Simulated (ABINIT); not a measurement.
# SiO2 (P1) in ABINIT: convergence with cutoff

Aim: find how far cutoff must go before the results for SiO2 settle, at LDA. This setting moves, with any that are tied to it; all else stays.

Everything below comes from runs of ABINIT 10.8.3 (patched build). Logs are shortened: lines on timing, memory, paths and dates and some standing lists are left out, and cuts for length are marked. The log counts tension as positive stress, the text compression.

**1. The cell of the first run**

The typed cell holds 9 atoms: a = 5.061 Å, b = 5.061 Å, c = 5.541 Å, α = 90.00°, β = 90.00°, γ = 120.00°.

The cell comes from a database or a generator and needn't be the stable form of this composition.

The cell isn't the ideal one: atoms moved at random, drawn with an rms of 0.05 Å.

**2. With cutoff 9 Ha**

run.abi

```
# Pseudopotentials
pp_dirpath "./"
pseudos "Si.LDA_PW-JTH.xml, O.LDA_PW-JTH.xml"

# Structure
acell 3*1.0
rprim
     9.5630010593     0.0000000000     0.0000000000
    -4.7815005296     8.2818018537     0.0000000000
     0.0000000000     0.0000000000    10.4716401157
ntypat 2
znucl 14 8
natom 9
typat 1 1 1 2 2 2 2 2 2
xcart
     4.8245818494    -0.0269489832    -0.0291739894
     2.4561085956     4.1641148175     6.9525826250
    -2.3682007083     4.1555265889     3.5228482244
    -1.7426752460     6.4561117623     1.8276258210
    -0.0068136383     3.4375523408     5.2940319052
     2.9817389488     1.7474684729     8.6673765238
     6.6329549127     1.8053499861     1.6570218603
     4.6136650795     4.8946691226     5.2146254583
     1.8105486460     6.5970597480     8.6803823008
chkprim 0
chksymtnons 0
tolsym 1.0e-6

# Plane-wave basis
ecut 9.0
pawecutdg 58.8
pawovlp 30

# k points
kptopt 1
ngkpt 4 4 4
nshiftk 1
shiftk 0.0 0.0 0.0

# Exchange and correlation
ixc 7

# Bands and occupations
nband 30
occopt 7
tsmear 0.05 eV

# SCF cycle
nstep 100
tolvrs 1.0e-9

# Output
iomode 3
prtwf 0
prtden 0
prteig 0
prtebands 0
enunit 2
prtvol 2
```

Potentials or basis: JTH PAW LDA v2.0.

Started as:

```
$ mpirun --bind-to none -np 4 abinit run.abi > log 2>&1
```

It took 15 s on 4 MPI ranks of Arm Neoverse V2, shared host; peak memory 0.48 GiB.

Results (log left out):

```
Free energy            : -2938.6537 eV
Largest force          : 5.576 eV/Å
Band gap on the k mesh : 4.85 eV, indirect (least direct gap 5.09 eV)
```

**3. With cutoff 11.5 Ha**

run.abi, as its differences from that of step 2:

```diff
@@ -29,3 +29,3 @@
 # Plane-wave basis
-ecut 9.0
+ecut 11.5
 pawecutdg 58.8
```

Potentials or basis: JTH PAW LDA v2.0.

Started as:

```
$ mpirun --bind-to none -np 4 abinit run.abi > log 2>&1
```

Wall time 22 s (4 MPI ranks of Arm Neoverse V2, shared host); peak memory 0.52 GiB.

The run converged. Its results:

* Free energy: -2966.6610 eV
* Largest force: 5.243 eV/Å
* Band gap on the k mesh: 5.22 eV, indirect (least direct gap 5.42 eV)

**4. With cutoff 14 Ha**

run.abi, as its differences from that of step 3:

```diff
@@ -29,3 +29,3 @@
 # Plane-wave basis
-ecut 11.5
+ecut 14.0
 pawecutdg 58.8
```

Started as:

```
$ mpirun --bind-to none -np 4 abinit run.abi > log 2>&1
```

Wall time 31 s (4 MPI ranks of Arm Neoverse V2, shared host); peak memory 0.52 GiB.

The run converged. Its results:

```
Free energy            : -2974.7204 eV
Largest force          : 5.171 eV/Å
Band gap on the k mesh : 5.31 eV, indirect (least direct gap 5.53 eV)
```

**5. With cutoff 16 Ha**

run.abi, as its differences from that of step 4:

```diff
@@ -29,3 +29,3 @@
 # Plane-wave basis
-ecut 14.0
+ecut 16.0
 pawecutdg 58.8
```

Started as:

```
$ mpirun --bind-to none -np 4 abinit run.abi > log 2>&1
```

Run time: 36 s. Hardware: 4 MPI ranks of Arm Neoverse V2, shared host; peak memory 0.56 GiB.

Results (log left out):

```
Free energy            : -2976.5766 eV
Largest force          : 5.212 eV/Å
Band gap on the k mesh : 5.34 eV, indirect (least direct gap 5.56 eV)
```

**6. With cutoff 19.5 Ha**

run.abi, as its differences from that of step 5:

```diff
@@ -29,3 +29,3 @@
 # Plane-wave basis
-ecut 16.0
+ecut 19.5
 pawecutdg 58.8
```

Potentials or basis: JTH PAW LDA v2.0.

Started as:

```
$ mpirun --bind-to none -np 4 abinit run.abi > log 2>&1
```

Run time: 54 s. Hardware: 4 MPI ranks of Arm Neoverse V2, shared host; peak memory 0.56 GiB.

The run converged. Its results:

| Item | Value |
| --- | --- |
| Free energy | -2977.1462 eV |
| Pressure | -2.2 GPa |
| Largest force | 5.207 eV/Å |
| Band gap on the k mesh | 5.35 eV, indirect (least direct gap 5.57 eV) |

**7. With cutoff 23 Ha**

run.abi, as its differences from that of step 6:

```diff
@@ -29,3 +29,3 @@
 # Plane-wave basis
-ecut 19.5
+ecut 23.0
 pawecutdg 58.8
```

Started as:

```
$ mpirun --bind-to none -np 4 abinit run.abi > log 2>&1
```

Run time: 72 s. Hardware: 4 MPI ranks of Arm Neoverse V2, shared host; peak memory 0.64 GiB.

Results (log left out):

```yaml
Free_energy: -2977.1660 eV
Pressure: -2.0 GPa
Largest_force: 5.207 eV/Å
Band_gap_on_the_k_mesh: 5.35 eV, indirect (least direct gap 5.57 eV)
```

**8. With cutoff 26.5 Ha**

run.abi, as its differences from that of step 7:

```diff
@@ -29,3 +29,3 @@
 # Plane-wave basis
-ecut 23.0
+ecut 26.5
 pawecutdg 58.8
```

Started as:

```
$ mpirun --bind-to none -np 4 abinit run.abi > log 2>&1
```

It took 86 s on 4 MPI ranks of Arm Neoverse V2, shared host; peak memory 0.64 GiB.

Results (log left out):

- Free energy: -2977.2275 eV
- Pressure: -2.4 GPa
- Largest force: 5.204 eV/Å
- Band gap on the k mesh: 5.35 eV, indirect (least direct gap 5.57 eV)

**9. With cutoff 31 Ha**

run.abi, as its differences from that of step 8:

```diff
@@ -29,3 +29,3 @@
 # Plane-wave basis
-ecut 26.5
+ecut 31.0
 pawecutdg 58.8
```

Potentials or basis: JTH PAW LDA v2.0.

Started as:

```
$ mpirun --bind-to none -np 4 abinit run.abi > log 2>&1
```

Wall time 1.7 min (4 MPI ranks of Arm Neoverse V2, shared host); peak memory 0.68 GiB.

The run converged. Its results:

```
Free energy            : -2977.3203 eV
Pressure               : -2.3 GPa
Largest force          : 5.204 eV/Å
Band gap on the k mesh : 5.35 eV, indirect (least direct gap 5.57 eV)
```

**10. With cutoff 37 Ha**

run.abi, as its differences from that of step 9:

```diff
@@ -29,3 +29,3 @@
 # Plane-wave basis
-ecut 31.0
+ecut 37.0
 pawecutdg 58.8
```

Potentials or basis: JTH PAW LDA v2.0.

Started as:

```
$ mpirun --bind-to none -np 4 abinit run.abi > log 2>&1
```

run.abo:

```text
.Version 10.8.3 of ABINIT
 Symmetries : space group P1 (#  1); Bravais aP (primitive triclinic)
================================================================================
 Values of the parameters that define the memory need of the present run
     intxc =       0    ionmov =       0      iscf =      17    lmnmax =       8
     lnmax =       4     mgfft =      60  mpssoang =       2    mqgrid =    3615
     natom =       9  nloc_mem =       2    nspden =       1   nspinor =       1
    nsppol =       1      nsym =       1    n1xccc =       1    ntypat =       2
    occopt =       7   xclevel =       1
       mpw =        8926          nfft =      174960          nkpt =          36
Pmy_natom=         3
 PAW method is used; the additional fine FFT grid is defined by:
   mgfftf=        75    nfftf =    388800
================================================================================
================================================================================

--------------------------------------------------------------------------------
------------- Echo of variables that govern the present computation ------------
--------------------------------------------------------------------------------
 -outvars: echo values of preprocessed input variables --------
            acell      1.0000000000E+00  1.0000000000E+00  1.0000000000E+00 Bohr
              amu      2.80855000E+01  1.59994000E+01
          chkprim           0
      chksymtnons           0
             ecut      3.70000000E+01 Hartree
           enunit           2
              ixc           7
         kptrlatt        4    0    0      0    4    0      0    0    4
          kptrlen      3.82520042E+01
            natom           9
            nband          30
            ngfft          54      54      60
          ngfftdg          72      72      75
             nkpt          36
            nstep         100
             nsym           1
           ntypat           2
           occopt           7
        pawecutdg      5.88000000E+01 Hartree
          pawovlp      3.0000000000E+01
           prtden           0
        prtebands           0
           prteig           0
           prtvol           2
            prtwf           0
            rprim      9.5630010593E+00  0.0000000000E+00  0.0000000000E+00
                      -4.7815005296E+00  8.2818018537E+00  0.0000000000E+00
                       0.0000000000E+00  0.0000000000E+00  1.0471640116E+01
          spgroup           1
           tolsym      1.00000000E-06
           tolvrs      1.00000000E-09
           tsmear      1.83746611E-03 Hartree
            typat      1  1  1  2  2  2  2  2  2
           useylm           1
           xangst      2.5530587651E+00 -1.4260787757E-02 -1.5438210331E-02
                       1.2997166954E+00  2.2035546635E+00  3.6791482796E+00
                      -1.2531978448E+00  2.1990099687E+00  1.8642109966E+00
                      -9.2218402556E-01  3.4164272133E+00  9.6713793387E-01
                      -3.6056221092E-03  1.8190743588E+00  2.8014810361E+00
[... 955 lines left out ...]
 Total charge density [el/Bohr^3]
)     Maximum=    1.0854E+00  at reduced coord.    0.7778    0.6111    0.4933
)Next maximum=    1.0844E+00  at reduced coord.    0.7917    0.6111    0.4933
)     Minimum=   -2.1607E-02  at reduced coord.    0.0000    0.5000    0.3333
)Next minimum=   -2.1585E-02  at reduced coord.    0.5139    0.5000    0.6667
   Integrated=    4.8000E+01

--- !EnergyTerms
iteration_state     : {dtset: 1, }
comment             : Components of total free energy in Hartree
kinetic             :  5.13313215697605E+01
hartree             :  4.21934875030647E+01
xc                  : -2.47869304735897E+01
Ewald energy        : -6.46345976853254E+01
psp_core            :  2.25883409304643E+00
local_psp           : -1.27495358474645E+02
PAW spherical_terms :  1.17170859779185E+01
internal            : -1.09416157489770E+02
'-kT*entropy'       : -8.90268991443875E-18
total_energy        : -1.09416157489770E+02
total_energy_eV     : -2.97736532300523E+03
...

--- !EnergyTermsDC
iteration_state     : {dtset: 1, }
comment             : '"Double-counting" decomposition of free energy'
band_energy         : -1.16990862914377E+01
Ewald energy        : -6.46345976853254E+01
psp_core            :  2.25883409304643E+00
xc_dc               : -3.86955471949511E+01
PAW spherical_terms :  3.35423949068418E+00
internal            : -1.09416157587984E+02
'-kT*entropy'       : -8.90268991443875E-18
total_energy_dc     : -1.09416157587984E+02
total_energy_dc_eV  : -2.97736532567775E+03
...

--- !EnergyTermsWithPAWCore
iteration_state     : {dtset: 1, }
comment             : 'Components of total free energy, including PAW core contributions'
Total energy        : -1.31648530315336E+03
Total energy DC     : -1.31648530325157E+03
Total energy (eV)   : -3.58233900712635E+04
Total energy DC (eV): -3.58233900739360E+04
...

 Cartesian components of stress tensor (hartree/bohr^3)
  sigma(1 1)=  1.04639230E-04  sigma(3 2)=  7.33251341E-05
  sigma(2 2)=  4.30165979E-05  sigma(3 1)=  9.07618577E-05
  sigma(3 3)=  5.30567476E-05  sigma(2 1)= -5.23261204E-05

-Cartesian components of stress tensor (GPa)         [Pressure= -1.9684E+00 GPa]
- sigma(1 1)=  3.07859244E+00  sigma(3 2)=  2.15729993E+00
- sigma(2 2)=  1.26559201E+00  sigma(3 1)=  2.67030604E+00
- sigma(3 3)=  1.56098341E+00  sigma(2 1)= -1.53948761E+00

== END DATASET(S) ==============================================================
================================================================================

 -outvars: echo values of variables after computation  --------
            acell      1.0000000000E+00  1.0000000000E+00  1.0000000000E+00 Bohr
           etotal     -1.0941615759E+02
            fcart     -1.9977150113E-02  1.4678310298E-02  1.3513720777E-02
                      -5.8897451562E-02 -1.0990557277E-02  3.2844574711E-02
                      -2.2536377198E-02 -2.6107846403E-02  2.6160750359E-02
                       2.5494213581E-02  5.5162407599E-02 -4.0443549669E-02
                      -1.1464273284E-02  2.6889816561E-03 -5.9481804051E-04
                       1.7157358114E-02 -2.2309702355E-02  2.2914603255E-02
                      -1.3957016367E-02 -1.0526427822E-02  1.7932549657E-03
                       8.3748539351E-02  3.5414127451E-03 -5.6688545428E-02
                       4.3215747790E-04 -6.1365784420E-03  5.0000906986E-04
            rprim      9.5630010593E+00  0.0000000000E+00  0.0000000000E+00
                      -4.7815005296E+00  8.2818018537E+00  0.0000000000E+00
                       0.0000000000E+00  0.0000000000E+00  1.0471640116E+01
           strten      1.0463923030E-04  4.3016597933E-05  5.3056747615E-05
                       7.3325134148E-05  9.0761857675E-05 -5.2326120386E-05
           xangst      2.5530587651E+00 -1.4260787757E-02 -1.5438210331E-02
                       1.2997166954E+00  2.2035546635E+00  3.6791482796E+00
                      -1.2531978448E+00  2.1990099687E+00  1.8642109966E+00
                      -9.2218402556E-01  3.4164272133E+00  9.6713793387E-01
                      -3.6056221092E-03  1.8190743588E+00  2.8014810361E+00
                       1.5778682995E+00  9.2472049200E-01  4.5865781316E+00
                       3.5100085784E+00  9.5535006970E-01  8.7685820584E-01
                       2.4414464172E+00  2.5901473528E+00  2.7594609541E+00
                       9.5810108204E-01  3.4910136752E+00  4.5934604924E+00
             xred      5.0287800000E-01 -3.2539999961E-03 -2.7860000036E-03
                       5.0823600000E-01  5.0280300001E-01  6.6394400000E-01
                       3.2409999988E-03  5.0176600000E-01  3.3641800000E-01
                       2.0754600000E-01  7.7955400000E-01  1.7453100000E-01
                       2.0682399999E-01  4.1507300000E-01  5.0555899999E-01
                       4.1730000000E-01  2.1100100000E-01  8.2770000000E-01
                       8.0260100000E-01  2.1799000000E-01  1.5823900000E-01
                       7.7795699999E-01  5.9101500000E-01  4.9797600000E-01
                       5.8761499999E-01  7.9657300000E-01  8.2894200000E-01
 Calculation completed.
```

It took 2.3 min on 4 MPI ranks of Arm Neoverse V2, shared host; peak memory 0.76 GiB.

What came out:

```
Free energy            : -2977.3653 eV
Pressure               : -2.0 GPa
Largest force          : 5.204 eV/Å
Band gap on the k mesh : 5.36 eV, indirect (least direct gap 5.57 eV)
```

**11. Result**

| cutoff | energy less the tightest run, at zero smearing (meV/atom) | largest force (eV/Å) | gap on the mesh (eV) | SCF cycles | CPU time (s) |
| --- | --- | --- | --- | --- | --- |
| 9 Ha | 4301.29 | 5.576 | 4.854 | 15 | 60 |
| 11.5 Ha | 1189.37 | 5.243 | 5.224 | 15 | 87 |
| 14 Ha | 293.89 | 5.171 | 5.309 | 15 | 120 |
| 16 Ha | 87.63 | 5.212 | 5.341 | 15 | 140 |
| 19.5 Ha | 24.35 | 5.207 | 5.350 | 17 | 220 |
| 23 Ha | 22.15 | 5.207 | 5.350 | 17 | 290 |
| 26.5 Ha | 15.31 | 5.204 | 5.351 | 17 | 340 |
| 31 Ha | 5.00 | 5.204 | 5.354 | 17 | 410 |
| 37 Ha | 0.00 | 5.204 | 5.355 | 17 | 550 |

Against the tightest run, the largest force stays within 0.005 eV/Å from 19.5 Ha on; the gap on the mesh stays within 0.01 eV from 19.5 Ha on. Not settled before the last step: the energy (to 1 meV/atom). The tightest run that finished is the yardstick and may itself not be fully converged.

Caveats: the atomic spheres overlap.
